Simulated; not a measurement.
# Point defect: O on a N site in GaN

Theory: DFT PBE, scalar-relativistic, plane waves, PAW. Run with 420 eV cutoff, 1×1×1 k-mesh, Gaussian smearing of 0.01 eV, collinear spin in charge 0 alone.

Host crystal, relaxed:

```cif
data_structure
_symmetry_space_group_name_H-M 'P 1'
_symmetry_Int_Tables_number 1
_cell_length_a 3.2184
_cell_length_b 3.2184
_cell_length_c 5.2432
_cell_angle_alpha 90.000
_cell_angle_beta 90.000
_cell_angle_gamma 120.000
_cell_volume 47.03
loop_
_atom_site_label
_atom_site_type_symbol
_atom_site_fract_x
_atom_site_fract_y
_atom_site_fract_z
_atom_site_occupancy
Ga1 Ga 0.66667 0.33333 0.49913 1
Ga2 Ga 0.33333 0.66667 0.99913 1
N1 N 0.66667 0.33333 0.87587 1
N2 N 0.33333 0.66667 0.37587 1
```

Supercell of 36 atoms, rows in host cell vectors: -1 -2 -1; -1 1 -1; 2 1 -1. Atoms relax at the host's cell from a start displaced at random by 0.06 Å near the defect, so other minima may exist. The cell is small, so energies carry finite-size errors of tenths of an eV. The zone centre alone is far too coarse a mesh for this cell, so the numbers show that error and aren't the defect's converged properties. The host's Kohn–Sham gap is 1.71 eV.

Defect: O on a N site, charge 0.

Command:

```bash
dft run input.yaml --threads 4 --pin off --max-ram 8192MiB --backend cpu --events-out ev --progress --plain --runs-dir out
```

The input:

```yaml
crystal:
  lattice:
    - [0.0, -5.5743817694, -5.2431684049]
    - [-4.8275562227, 2.7871908847, -5.2431684049]
    - [4.8275562227, 2.7871908847, -5.2431684049]
  atoms:
    - { symbol: Ga, position: [0.3814810382, 0.0538936156, 0.051723571], spin: 0.2 }
    - { symbol: Ga, position: [0.0558439348, 0.3891772681, 0.0558439348] }
    - { symbol: Ga, position: [0.3891772681, 0.7225106014, 0.3891772681] }
    - { symbol: Ga, position: [0.3891772681, 0.3891772681, 0.7225106014] }
    - { symbol: Ga, position: [0.0558439348, 0.0558439348, 0.3891772681] }
    - { symbol: Ga, position: [0.7225106014, 0.7225106014, 0.0558439348] }
    - { symbol: Ga, position: [0.7225106014, 0.3891772681, 0.3891772681] }
    - { symbol: Ga, position: [0.0558439348, 0.7225106014, 0.7225106014] }
    - { symbol: Ga, position: [0.7225106014, 0.0558439348, 0.7225106014] }
    - { symbol: Ga, position: [0.1096877373, 0.1164276028, 0.7829900695], spin: 0.2 }
    - { symbol: Ga, position: [0.778066157, 0.4447328237, 0.778066157] }
    - { symbol: Ga, position: [0.1106042108, 0.7767892672, 0.1134225508], spin: 0.2 }
    - { symbol: Ga, position: [0.1113994903, 0.4447328237, 0.4447328237] }
    - { symbol: Ga, position: [0.778066157, 0.1113994903, 0.1113994903] }
    - { symbol: Ga, position: [0.445495118, 0.7782524644, 0.7948022852], spin: 0.2 }
    - { symbol: Ga, position: [0.4447328237, 0.4447328237, 0.1113994903] }
    - { symbol: Ga, position: [0.778066157, 0.778066157, 0.4447328237] }
    - { symbol: Ga, position: [0.4447328237, 0.1113994903, 0.4447328237] }
    - { symbol: O, position: [0.2553498334, 0.9390815854, 0.9270871233], spin: 0.2 }
    - { symbol: "N", position: [0.9302671763, 0.2636005097, 0.9302671763] }
    - { symbol: "N", position: [0.2636005097, 0.596933843, 0.2636005097] }
    - { symbol: "N", position: [0.2636005097, 0.2636005097, 0.596933843] }
    - { symbol: "N", position: [0.9302671763, 0.9302671763, 0.2636005097] }
    - { symbol: "N", position: [0.596933843, 0.596933843, 0.9302671763] }
    - { symbol: "N", position: [0.596933843, 0.2636005097, 0.2636005097] }
    - { symbol: "N", position: [0.9302671763, 0.596933843, 0.596933843] }
    - { symbol: "N", position: [0.596933843, 0.9302671763, 0.596933843] }
    - { symbol: "N", position: [0.3191560652, 0.3191560652, 0.9858227319] }
    - { symbol: "N", position: [0.9858227319, 0.6524893986, 0.9858227319] }
    - { symbol: "N", position: [0.3191560652, 0.9858227319, 0.3191560652] }
    - { symbol: "N", position: [0.3191560652, 0.6524893986, 0.6524893986] }
    - { symbol: "N", position: [0.9858227319, 0.3191560652, 0.3191560652] }
    - { symbol: "N", position: [0.6524893986, 0.9858227319, 0.9858227319] }
    - { symbol: "N", position: [0.6524893986, 0.6524893986, 0.3191560652] }
    - { symbol: "N", position: [0.9858227319, 0.9858227319, 0.6524893986] }
    - { symbol: "N", position: [0.6524893986, 0.3191560652, 0.6524893986] }
  host:
    lattice:
      - [3.2183708151, 0.0, 0.0]
      - [-1.6091854076, 2.7871908847, 0.0]
      - [0.0, 0.0, 5.2431684049]
    atoms:
      - { symbol: Ga, position: [0.6666666667, 0.3333333333, 0.4991348624] }
      - { symbol: Ga, position: [0.3333333333, 0.6666666667, 0.9991348624] }
      - { symbol: "N", position: [0.6666666667, 0.3333333333, 0.8758651376] }
      - { symbol: "N", position: [0.3333333333, 0.6666666667, 0.3758651376] }
basis:
  ecutwfc: 420
  xc_grid: 2
kpoints:
  mp_grid: { grid: [1, 1, 1], shift: [0.0, 0.0, 0.0] }
hamiltonian:
  xc: pbe
scf:
  occupations: { method: gaussian, width: 0.01 }
output:
  forces: true
  stress: false
  eigenvalues: true
  populations: true
  charged_corrections:
    defect_position: [0.26360051, 0.93026718, 0.93026718]
    epsilon: [[10.4941, 0.0, 0.0], [0.0, 10.4941, 0.0], [0.0, 0.0, 11.6913]]
magnetization:
  spin_polarized: true
relax:
  adjacent_minimum: "off"
  f_tol: 0.025
  max_steps: 45
```

From the output:

```
Warning: RAYON_NUM_THREADS=4 ignored (pool sized by the plan → 4); use --threads N
Crystal: 36 atoms, lattice volume = 423.291 Å³
Basis set: ecut = 420 eV, 8267 PW (Γ), exchange–correlation on 108×108×108 points (8 copies of the dense FFT grid, shifted against one another)
Bands: 199, of which v1, the nominal top of the filled ones, is band 163 counted from 1 (162 counted from 0)
Symmetry: 1 space group operations
Space group: P1 (ITA 1), of the structure as read, at distance tolerance 7.5e-5 Å
k-points: 1
relax step   1: F+E_penalty+E_count = -75201.26673484 eV  Δ(F+E_penalty+E_count) = +0.000e0 eV  max|allowed force component| = 2.939e0 eV/Å  Δτ_max = 0.0000 Å
relax step   2: F+E_penalty+E_count = -75201.81599243 eV  Δ(F+E_penalty+E_count) = -5.493e-1 eV  max|allowed force component| = 1.230e0 eV/Å  Δτ_max = 0.1077 Å
relax step   3: F+E_penalty+E_count = -75201.97201400 eV  Δ(F+E_penalty+E_count) = -1.560e-1 eV  max|allowed force component| = 4.277e-2 eV/Å  Δτ_max = 0.0789 Å
relax step   4: F+E_penalty+E_count = -75201.97205252 eV  Δ(F+E_penalty+E_count) = -3.852e-5 eV  max|allowed force component| = 4.323e-2 eV/Å  Δτ_max = 0.0000 Å
relax step   5: F+E_penalty+E_count = -75201.97262883 eV  Δ(F+E_penalty+E_count) = -5.763e-4 eV  max|allowed force component| = 2.996e-3 eV/Å  Δτ_max = 0.0037 Å
SCF converged after 6 iterations
Free energy (F): -75201.972629 eV
E sigma→0 (E₀):  -75201.972629 eV
Fermi energy:    10.783057 eV
```

The relaxation gained 0.71 eV in 5 steps. It took 79 s on 4 threads of AMD EPYC (Zen 3), with other jobs on the host, peak memory 0.85 GiB.